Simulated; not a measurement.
# ZrO2: field gradients as cell or settings change, part 3 of 4

More tests of how the quadrupolar parameters of ZrO2 respond to changes of cell, atoms or settings. The cell is a measured structure from the Crystallography Open Database (COD). Its positions were relaxed in an earlier run. Planned: ions relaxed at fixed cell; a check of xc; functional r2SCAN at the relaxed positions; a check of xc_grid.

DFT, PBE, plane-wave PAW, default files, scalar-relativistic, frozen cores, as far as a step names no other. Earlier steps stand in the parts before.

## 4. Functional r2SCAN at the relaxed positions

The input, input.yaml:

```yaml
crystal:
  lattice:
    - [5.14204, 0.0, 0.0]
    - [0.0, 5.20869, 0.0]
    - [-0.8464447908, 0.0, 5.241990369]
  atoms:
    - { symbol: Zr, position: [0.2768105665, 0.0423033273, 0.2097967368] }
    - { symbol: Zr, position: [0.7231894335, 0.5423033273, 0.2902032632] }
    - { symbol: Zr, position: [0.7231894335, 0.9576966727, 0.7902032632] }
    - { symbol: Zr, position: [0.2768105665, 0.4576966727, 0.7097967368] }
    - { symbol: O, position: [0.0719226849, 0.3389248258, 0.3392014913] }
    - { symbol: O, position: [0.9280773151, 0.8389248258, 0.1607985087] }
    - { symbol: O, position: [0.9280773151, 0.6610751742, 0.6607985087] }
    - { symbol: O, position: [0.0719226849, 0.1610751742, 0.8392014913] }
    - { symbol: O, position: [0.4479042709, 0.7580573693, 0.4794765843] }
    - { symbol: O, position: [0.5520957291, 0.2580573693, 0.0205234157] }
    - { symbol: O, position: [0.5520957291, 0.2419426307, 0.5205234157] }
    - { symbol: O, position: [0.4479042709, 0.7419426307, 0.9794765843] }
kpoints:
  mp_grid: { grid: [6, 6, 6] }
scf:
  occupations: { method: fermi_dirac, width: 0.02 }
hamiltonian:
  xc: r2scan
  pseudopotentials: { kind: paw, frozen_core: stored }
output:
  forces: true
  stress: true
  populations: true
  efg: { quadrupole_moments_barn: { Zr: -0.176, O: -0.02558 } }
```

The run is started by

```sh
> dft run input.yaml --threads 4 --pin off --max-ram 8192MiB --backend cpu --events-out ev --progress --plain --runs-dir out
```

The log of the run:

```text
Warning: RAYON_NUM_THREADS=4 ignored (pool sized by the plan → 4); use --threads N
Zr: output.efg is read without spin–orbit coupling, which moves field gradients at and beside such atoms by some per cent and up to a factor of two; PAW files take it under magnetization.noncollinear and magnetization.spin_orbit
Engine: dft, x86_64-unknown-linux-gnu
Pseudopotentials: kind: paw
Pseudopotential: Zr, paw, valence charge 12, recommended cutoff 500 eV (meta_gga), Zr.paw
Pseudopotential: O, paw, valence charge 6, recommended cutoff 500 eV (meta_gga), O.paw
Functional definition: r2SCAN
  parameter k0 = 0.174
  parameter k1 = 0.065
  parameter a1 = 4.9479
  exchange = r2scan_x(k0 = k0, k1 = k1, a1 = a1)
  correlation = r2scan_c
Crystal: 12 atoms, lattice volume = 140.398 Å³
Basis set: ecut = 500 eV, 3603 PW (Γ), exchange–correlation on 160×160×160 points (64 copies of the dense FFT grid, shifted against one another)
Bands: 60, of which v1, the nominal top of the filled ones, is band 48 counted from 1 (47 counted from 0)
Symmetry: 4 space group operations
Space group: P21/c (ITA 14), of the structure as read, at distance tolerance 5.2e-5 Å
k-points: 80 of 216
Non-local potential: Zr, projectors of the file, l = 0: 3, l = 1: 2, l = 2: 2, l = 3: 2
Non-local potential: O, projectors of the file, l = 0: 2, l = 1: 2, l = 2: 1
PAW form: soft (Blöchl's): semilocal exchange-correlation on the pseudo side does not see the compensation charge
PAW frozen core: Zr, as the file was generated: the input asks for it (`frozen_core: stored`)
PAW frozen core: O, as the file was generated: the input asks for it (`frozen_core: stored`)
PAW one-centre angular grid: Zr, 590 points (default); XC on 160 Gauss nodes
PAW one-centre angular grid: O, 302 points (default); XC on 160 Gauss nodes
Initial density: superposition of atomic densities (neutral atoms: chi_scale 0, normalization atom), corrected by the library's trained network
Initial wavefunctions: pseudopotential atomic-orbital guess
Functional: x = r2scan, c = r2scan; τ floored in thin density (d = 2e-4 eV/Å³)
SCF iter   1: F=—  HF=-21352.678541 eV  |F-HF|=—  |Δ(HF+E_count)|=         —  Δρ=1.40e-2  dr2=3.31e-1  dr2_τ=7.46e-1  ethr=1.77e-3  ⟨swp⟩=5.9  Hψ=16910  notcnv=0  defer=28
preconditioner: auto → Resta (q_TF=auto, 2.561 Å⁻¹)  ε∞=3.7  [insulator: Δε(μ)=4.466 eV  Ē_g=17.834 eV  σ=0.020 eV  W_gap=1.00  n_scr=34 (ndim 8)  ℏωp=29.4 eV  f_vac=0.026  D(μ)=0.00/eV (n_scr^D=0)  ε∞_Penn≈3.7]
SCF iter   2: F=—  HF=-21352.907032 eV  |F-HF|=—  |Δ(HF+E_count)|=   2.28e-1  Δρ=6.43e-3  dr2=2.47e-2  dr2_τ=1.28e-2  ethr=3.45e-4  ⟨swp⟩=2.0  Hψ=8547  notcnv=0  defer=470
SCF iter   3: F=—  HF=-21352.906886 eV  |F-HF|=—  |Δ(HF+E_count)|=   1.46e-4  Δρ=2.74e-3  dr2=5.44e-3  dr2_τ=7.44e-4  ethr=2.57e-5  ⟨swp⟩=2.7  Hψ=8612  notcnv=0  defer=470
SCF iter   4: F=—  HF=-21352.907116 eV  |F-HF|=—  |Δ(HF+E_count)|=   2.31e-4  Δρ=5.14e-4  dr2=2.34e-4  dr2_τ=4.92e-5  ethr=5.67e-6  ⟨swp⟩=2.0  Hψ=7913  notcnv=0  defer=470
SCF iter   5: F=—  HF=-21352.907149 eV  |F-HF|=—  |Δ(HF+E_count)|=   3.26e-5  Δρ=2.10e-4  dr2=5.20e-5  dr2_τ=9.56e-6  ethr=2.43e-7  ⟨swp⟩=2.0  Hψ=6938  notcnv=0  defer=470
SCF iter   6: F=—  HF=-21352.907153 eV  |F-HF|=—  |Δ(HF+E_count)|=   3.67e-6  Δρ=4.94e-5  dr2=3.39e-6  dr2_τ=2.69e-7  ethr=5.42e-8  ⟨swp⟩=2.0  Hψ=6242  notcnv=0  defer=470
SCF iter   7: F=—  HF=-21352.907153 eV  |F-HF|=—  |Δ(HF+E_count)|=   8.04e-7  Δρ=2.12e-5  dr2=6.59e-7  dr2_τ=4.20e-8  ethr=3.53e-9  ⟨swp⟩=2.1  Hψ=7522  notcnv=0  defer=470
SCF iter   8: F=-21352.907153 eV  HF=-21352.907153 eV  |F-HF|=7.09e-10  |Δ(HF+E_count)|=   9.39e-8  Δρ=1.87e-6  dr2=4.87e-9  dr2_τ=1.10e-9  ethr=1.04e-10  ⟨swp⟩=10.1  Hψ=23216  notcnv=0
SCF 1 converged in 8 iterations: F = -21352.907153 eV  dr2 = 4.87e-9
SCF converged after 8 iterations
Free energy (F): -21352.907153 eV
Harris-Foulkes:  -21352.907153 eV  (|F-HF|=7.09e-10)
Internal energy: -21352.907153 eV  (E = F + TS)
E sigma→0 (E₀):  -21352.907153 eV
Fermi energy:    12.289169 eV
--- Per-component energies (eV) ---
  E_band       = -439.612908
  E_kinetic    = 2757.585855
  E_local      = -5061.648572  (includes V_loc(G=0)·N_el)
  E_nonlocal   = 677.739441
  E_hartree    = 1699.779104
  E_xc         = -1221.744380
  E_vxc        = -1705.089801  (∫ρ·V_xc dr)
  E_paw        = -13158.745680  (= ΣΔE_a)
  E_vpaw       = -611.746083  (= ΣTr[D̂ρ^β])
  E_aug_tail   = 0.008263  (compensation charges beyond the density's cutoff)
  E_vtau       = 103.976303  (kinetic-family band-sum trace: ∫τ·v_τ [+ j·A + Jᵃ·Aᵃ] dr)
  E_ewald      = -7045.881183
  E_smearing   = -0.000000  (= −TS)
  E_closure    = 0.000000  (closes the sum)
  Σ components = -21352.907153   (vs F -21352.907153, Δ=0.00e0)
--- Forces (eV/Å), atoms counted from 1 ---
  atom   1  Zr    -0.06365712    -0.04050220    -0.03683745
  atom   2  Zr     0.06365712    -0.04050220     0.03683745
  atom   3  Zr     0.06365712     0.04050220     0.03683745
  atom   4  Zr    -0.06365712     0.04050220    -0.03683745
  atom   5  O      0.01522480     0.00438538     0.03419323
  atom   6  O     -0.01522480     0.00438538    -0.03419323
  atom   7  O     -0.01522480    -0.00438538    -0.03419323
  atom   8  O      0.01522480    -0.00438538     0.03419323
  atom   9  O      0.03597342    -0.01308178     0.00157659
  atom  10  O     -0.03597342    -0.01308178    -0.00157659
  atom  11  O     -0.03597342     0.01308178    -0.00157659
  atom  12  O      0.03597342     0.01308178     0.00157659
  max |Σ_I F_I| component: 3.47e-18 eV/Å
--- Stress (GPa, compression-positive) ---
        0.839420       0.000000      -0.351683
        0.000000       2.357591       0.000000
       -0.351681       0.000000       1.011162
  P = ⅓ Tr σ = 1.4027 GPa (14.027 kbar)
--- PAW observables at the nuclei: V_zz in 10²¹ V/m², potentials from the cell's mean, atoms counted from 1 ---
  atom   1  Zr V_zz =    +5.607214   η = 0.1257   by run symmetry: allowed   C_q = -23.8624 MHz
            electrostatic potential = -5924.755637 V   contact ρ = none
  atom   2  Zr V_zz =    +5.607214   η = 0.1257   by run symmetry: allowed   C_q = -23.8624 MHz
            electrostatic potential = -5924.755637 V   contact ρ = none
  atom   3  Zr V_zz =    +5.607214   η = 0.1257   by run symmetry: allowed   C_q = -23.8624 MHz
            electrostatic potential = -5924.755637 V   contact ρ = none
  atom   4  Zr V_zz =    +5.607214   η = 0.1257   by run symmetry: allowed   C_q = -23.8624 MHz
            electrostatic potential = -5924.755637 V   contact ρ = none
  atom   5  O  V_zz =    +1.082255   η = 0.9094   by run symmetry: allowed   C_q = -0.6694 MHz
            electrostatic potential = -628.011123 V   contact ρ = none
  atom   6  O  V_zz =    +1.082255   η = 0.9094   by run symmetry: allowed   C_q = -0.6694 MHz
            electrostatic potential = -628.011123 V   contact ρ = none
  atom   7  O  V_zz =    +1.082255   η = 0.9094   by run symmetry: allowed   C_q = -0.6694 MHz
            electrostatic potential = -628.011123 V   contact ρ = none
  atom   8  O  V_zz =    +1.082255   η = 0.9094   by run symmetry: allowed   C_q = -0.6694 MHz
            electrostatic potential = -628.011123 V   contact ρ = none
  atom   9  O  V_zz =    +1.172189   η = 0.8527   by run symmetry: allowed   C_q = -0.7250 MHz
            electrostatic potential = -627.524577 V   contact ρ = none
  atom  10  O  V_zz =    +1.172189   η = 0.8527   by run symmetry: allowed   C_q = -0.7250 MHz
            electrostatic potential = -627.524577 V   contact ρ = none
  atom  11  O  V_zz =    +1.172189   η = 0.8527   by run symmetry: allowed   C_q = -0.7250 MHz
            electrostatic potential = -627.524577 V   contact ρ = none
  atom  12  O  V_zz =    +1.172189   η = 0.8527   by run symmetry: allowed   C_q = -0.7250 MHz
            electrostatic potential = -627.524577 V   contact ρ = none
--- Band table (eV; the first three rows and the last of 80) ---
  k-point 0: bands = ["-38.7946", "-38.7279", "-38.7212", "-38.7201", "-16.7720", "-16.7158", "-16.6983", "-16.3400", "-16.2379", "-16.1693", "-16.1058", "-16.0754", "-16.0338", "-16.0068", "-15.9593", "-15.8797", "-8.3898", "-7.4436", "-7.2661", "-7.1494", "-6.5970", "-6.4864", "-6.2399", "-6.1378", "5.1632", "5.1794", "5.6219", "5.7546", "5.7948", "6.1484", "6.9319", "7.0481", "7.3342", "7.5366", "7.6476", "7.7442", "8.2976", "8.3468", "8.3920", "8.4322", "8.5617", "9.0211", "9.0664", "9.3936", "9.5462", "9.7489", "9.9966", "10.2072", "14.7069", "15.1586", "15.4068", "15.6825", "15.7431", "16.1931", "16.3941", "16.5733", "16.6255", "17.2066", "17.4017", "17.4258"]
  k-point 1: bands = ["-38.7900", "-38.7318", "-38.7213", "-38.7208", "-16.7463", "-16.6865", "-16.6548", "-16.3697", "-16.2858", "-16.1445", "-16.1013", "-16.0954", "-16.0369", "-16.0029", "-15.9658", "-15.9276", "-8.2757", "-7.4127", "-7.2616", "-7.1219", "-6.6263", "-6.5358", "-6.3082", "-6.1636", "5.2331", "5.2970", "5.6786", "5.8416", "5.9550", "6.2310", "6.8498", "7.0527", "7.2619", "7.4124", "7.6530", "7.8490", "8.0094", "8.2562", "8.3704", "8.5426", "8.5935", "8.8558", "9.0123", "9.3884", "9.4950", "9.7122", "9.9090", "10.1190", "14.7489", "15.1567", "15.2406", "15.6526", "15.9313", "16.1877", "16.5148", "16.5237", "16.7686", "17.0278", "17.4310", "17.7105"]
  k-point 2: bands = ["-38.7776", "-38.7437", "-38.7213", "-38.7213", "-16.6699", "-16.6119", "-16.5410", "-16.4271", "-16.4008", "-16.1733", "-16.0962", "-16.0914", "-16.0549", "-16.0240", "-15.9918", "-15.9817", "-7.9700", "-7.3342", "-7.2484", "-7.2138", "-6.6556", "-6.5548", "-6.4568", "-6.2639", "5.3967", "5.6474", "5.7770", "6.0194", "6.3868", "6.5405", "6.6415", "6.8812", "6.9143", "7.5183", "7.5762", "7.6716", "7.8634", "7.9695", "8.2276", "8.4586", "8.6868", "8.7752", "8.9129", "9.2024", "9.5925", "9.6726", "9.7107", "9.8950", "14.8326", "15.0855", "15.2098", "15.4443", "16.1692", "16.1843", "16.6597", "16.6630", "16.8396", "16.9270", "17.4817", "17.7301"]
  k-point 79: bands = ["-38.7492", "-38.7492", "-38.7326", "-38.7326", "-16.7277", "-16.7277", "-16.6756", "-16.6756", "-16.1139", "-16.1139", "-16.0346", "-16.0346", "-16.0199", "-16.0199", "-15.9429", "-15.9429", "-7.7081", "-7.7081", "-7.4556", "-7.4556", "-6.3949", "-6.3949", "-6.2760", "-6.2760", "5.8793", "5.8793", "6.1756", "6.1756", "6.3693", "6.3693", "6.7625", "6.7625", "7.4468", "7.4468", "7.5269", "7.5269", "8.0037", "8.0037", "8.0709", "8.0709", "8.7082", "8.7082", "9.0142", "9.0142", "9.1605", "9.1605", "9.5236", "9.5236", "14.8855", "14.8855", "15.4005", "15.4005", "15.7221", "15.7221", "16.1114", "16.1114", "16.9782", "16.9782", "17.0447", "17.0447"]
--- Löwdin populations: 12 sites ---
  site symbol       q [e]
     0     Zr     10.4697
     1     Zr     10.4697
     2     Zr     10.4697
     3     Zr     10.4697
     4      O      6.6891
     5      O      6.6891
     6      O      6.6891
     7      O      6.6891
     8      O      6.7371
     9      O      6.7371
    10      O      6.7371
    11      O      6.7371
  spilling = 0.004336 (of n_electrons = 96.000000)
```

It took 9.7 s on 4 threads of AMD EPYC 9R45 (Zen 5), shared host; peak memory 1.2 GiB.

The run ends with gap on the mesh 4.15 eV, largest force 0.084 eV/Å, pressure 1.4 GPa.

Against step 2 (V_zz in 10²¹ V/m²):

```tsv
site	atoms	V_zz, PBE, rigid cores	V_zz, r2SCAN, rigid cores	η, PBE, rigid cores	η, r2SCAN, rigid cores
Zr	1, 2, 3, …	5.58	5.61	0.13	0.13
O5	5, 6, 7, …	1.11	1.08	0.84	0.91
O9	9, 10, 11, …	1.13	1.17	0.82	0.85
```

The sizes of the gradients above 0.15 moved by 2.5 % in the median, 4 % at the site that moves most (small gradients counted from 0.15; O9, 1.13 to 1.17). The cutoff follows the datasets, from 420 to 500 eV. With rigid cores the core electrons don't respond to the crystal's field.

[end of part 3 of 4]
